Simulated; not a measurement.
A plane-wave DFT run (scalar-relativistic PAW potentials unless the input names others): input and command.

```yaml
crystal:
  lattice:
    - [3.4934123273, -0.1046935544, -0.1661825672]
    - [-0.1046935544, 3.7231606896, -0.0359712285]
    - [-0.2864384975, -0.0620013568, 6.7514931835]
  atoms:
    - { symbol: Rb, position: [0.4522328133, 0.4117822313, 0.5260601367] }
    - { symbol: Al, position: [0.0432548967, 0.007404748, -0.0789799647] }
    - { symbol: F, position: [0.4777404772, 0.0238599805, 0.0103737307] }
    - { symbol: F, position: [0.0516116671, 0.5449072585, -0.0095503512] }
    - { symbol: F, position: [-0.0752363733, 0.0745516176, 0.3646918864] }
    - { symbol: F, position: [0.050396519, -0.0625058359, 0.6874045621] }
kpoints:
  mp_grid: { grid: [6, 6, 4] }
hamiltonian:
  xc: rpbe
scf:
  occupations: { method: gaussian, width: 0.05 }
  algorithm: density_mixing
output:
  forces: true
  eigenvalues: true
  stress: true
```

```bash
dft run input.yaml --threads 2 --pin off --max-ram 2560MiB --backend cpu --events-out ev --progress --plain --runs-dir out
```

Abridged log:
```
Pseudopotentials: kind: paw
Pseudopotential: Rb, paw, valence charge 9, recommended cutoff 420 eV (normal)
Pseudopotential: Al, paw, valence charge 3, recommended cutoff 420 eV (normal)
Pseudopotential: F, paw, valence charge 7, recommended cutoff 420 eV (normal)
Functional definition: RPBE
Crystal: 6 atoms, lattice volume = 87.552 Å³
Basis set: ecut = 420 eV, 1703 PW (Γ), exchange–correlation on 48×50×96 points (8 copies of the dense FFT grid, shifted against one another)
Bands: 26, of which v1, the nominal top of the filled ones, is band 20 counted from 1 (19 counted from 0)
Symmetry: 1 space group operations
Space group: P1 (ITA 1), of the structure as read, at distance tolerance 4.4e-5 Å
k-points: 76 of 144 (time reversal used)
Initial density: superposition of atomic densities (neutral atoms: chi_scale 0, normalization atom), corrected by the library's trained network
Initial wavefunctions: pseudopotential atomic-orbital guess
Functional: x = rpbe, c = pbe(β = 0.06672455)
SCF iter   1: F=—  HF=-7060.860512 eV  |F-HF|=—  |Δ(HF+E_count)|=         —  Δρ=6.86e-3  dr2=3.62e-2  ethr=1.77e-3  ⟨swp⟩=6.8  Hψ=10348  notcnv=0  defer=8
SCF iter   2: F=—  HF=-7060.858428 eV  |F-HF|=—  |Δ(HF+E_count)|=   2.08e-3  Δρ=5.37e-3  dr2=1.22e-2  ethr=9.04e-5  ⟨swp⟩=2.0  Hψ=4152  notcnv=0  defer=105
SCF iter   3: F=—  HF=-7060.855665 eV  |F-HF|=—  |Δ(HF+E_count)|=   2.76e-3  Δρ=1.57e-3  dr2=9.09e-4  ethr=3.06e-5  ⟨swp⟩=2.0  Hψ=3431  notcnv=0  defer=29
automatic band count: iteration 3 solves 25 bands in place of 26: the levels show a gap, and the empty bands left out lie too high to hold charge; the band table lists the bands solved (type scf.n_extra_bands for more)
SCF iter   4: F=—  HF=-7060.856073 eV  |F-HF|=—  |Δ(HF+E_count)|=   4.08e-4  Δρ=6.59e-4  dr2=2.46e-4  ethr=2.27e-6  ⟨swp⟩=2.0  Hψ=3055  notcnv=0  defer=29
SCF iter   5: F=—  HF=-7060.856051 eV  |F-HF|=—  |Δ(HF+E_count)|=   2.11e-5  Δρ=9.91e-5  dr2=6.30e-6  ethr=6.15e-7  ⟨swp⟩=2.0  Hψ=2858  notcnv=0  defer=29
SCF iter   6: F=—  HF=-7060.856344 eV  |F-HF|=—  |Δ(HF+E_count)|=   2.93e-4  Δρ=3.93e-5  dr2=9.19e-7  ethr=1.57e-8  ⟨swp⟩=2.0  Hψ=3392  notcnv=0  defer=29
SCF iter   7: F=—  HF=-7060.856344 eV  |F-HF|=—  |Δ(HF+E_count)|=   1.81e-7  Δρ=1.58e-5  dr2=1.12e-7  ethr=2.30e-9  ⟨swp⟩=2.0  Hψ=2977  notcnv=0  defer=29
SCF iter   8: F=-7060.856345 eV  HF=-7060.856345 eV  |F-HF|=1.01e-8  |Δ(HF+E_count)|=   1.56e-7  Δρ=6.33e-6  dr2=1.72e-8  ethr=2.50e-10  ⟨swp⟩=6.8  Hψ=8307  notcnv=0
SCF 1 converged in 8 iterations: F = -7060.856345 eV  dr2 = 1.72e-8
SCF converged after 8 iterations
Free energy (F): -7060.856345 eV
Harris-Foulkes:  -7060.856345 eV  (|F-HF|=1.01e-8)
Internal energy: -7060.856345 eV  (E = F + TS)
E sigma→0 (E₀):  -7060.856345 eV
Fermi energy:    5.506697 eV
--- Forces (eV/Å), atoms counted from 1 ---
  atom   1  Rb     0.81828784     1.36661922    -0.91182268
  atom   2  Al    -4.31294799     0.67670283     4.02927324
  atom   3  F      5.88875455     0.88004356     0.46450924
  atom   4  F     -1.30233948    -1.92808286    -0.68522647
  atom   5  F     -0.32249353    -0.74008251    -2.13659234
  atom   6  F     -0.76925730    -0.25520145    -0.76036687
--- Stress (GPa, compression-positive) ---
       20.663217       4.826001       7.832650
        4.825982       6.723723      -2.309216
        7.832655      -2.309205      17.940825
  P = ⅓ Tr σ = 15.1093 GPa (151.093 kbar)
```

Apart from outputs and empty bands, the input differs from a reference run on usual settings in hamiltonian.xc: "lda" → "rpbe"; scf.algorithm: not typed → "density_mixing"; basis.ecutwfc: 420 → not typed. The reference, at the same geometry (not necessarily relaxed), gave pressure 4.56 GPa, largest force 5.329 eV/Å, gap on the mesh 2.50 eV. This run converged in 8 SCF iterations (reference: 7) with a total energy on another zero, pressure 15.11 GPa, largest force 5.972 eV/Å, gap on the mesh 2.85 eV.

Run times: 3 timed runs behind this (inputs of 6 atoms) took 2.1 to 7.3 s of wall time each, on 2 threads (processor not recorded). The program was a development build.
